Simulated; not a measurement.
NbRu: strain energy, fitted

NbRu, Pm-3m, a = 3.173 Å. The structure is a COD entry; whether it is the stable form wasn't checked. The program: PBE, PAW, 420 eV, Γ-centred 14×14×14 mesh on 2 atoms, Gaussian smearing 0.10 eV; no spin polarisation. Series: equal strain along all axes, cell held, atoms fixed by symmetry; x is the strain in per cent. y is the free energy over the unstrained cell, V0 = 15.978 Å³/atom.

| x (%) | y (meV/atom) |
| --- | --- |
| -6.0 | ? |
| -4.0 | 191.59 |
| -2.0 | 44.75 |
| 0.0 | 0.00 |
| 2.0 | 39.11 |
| 4.0 | 146.53 |
| 6.0 | 308.95 |

Problem. Fit y = c2 x² + c3 x³ to the other rows, turn c2 into a modulus, and predict the missing energy.

Solution. Least squares on the rows shown. y = 10.597 x² − 0.33823 x³. In eV per unit strain² c2 is 106.0; the stiffness is B for this strain (E = 9/2 B V0 ε², shape held): 2 × 106.0 × 160.2 / (9 × 15.978) = 236 GPa. At x = -6.0 the fit asked for gives 454.55 meV/atom. The run gave 461.38 meV/atom, so the fit is 6.83 meV/atom too low, 1.5 % of the span of the series, against an rms of 0.74 meV/atom on the fitted rows. The row lies outside the fitted range. With a term in x⁴ added, a fit to the same known rows predicts 461.07 meV/atom, so most of the miss is curvature that the known rows already hold.

Cost: 7 of the runs behind this (PBE single point; inputs of 2 atoms) needed 3.5 to 4.6 s of wall time each (median 4.4 s), on one thread (processor not recorded). Launch command of the longest: `dft run input.yaml --threads 1 --pin off --max-ram 1331MiB --backend cpu --events-out ev --progress --plain --runs-dir out`. The program was a development build.
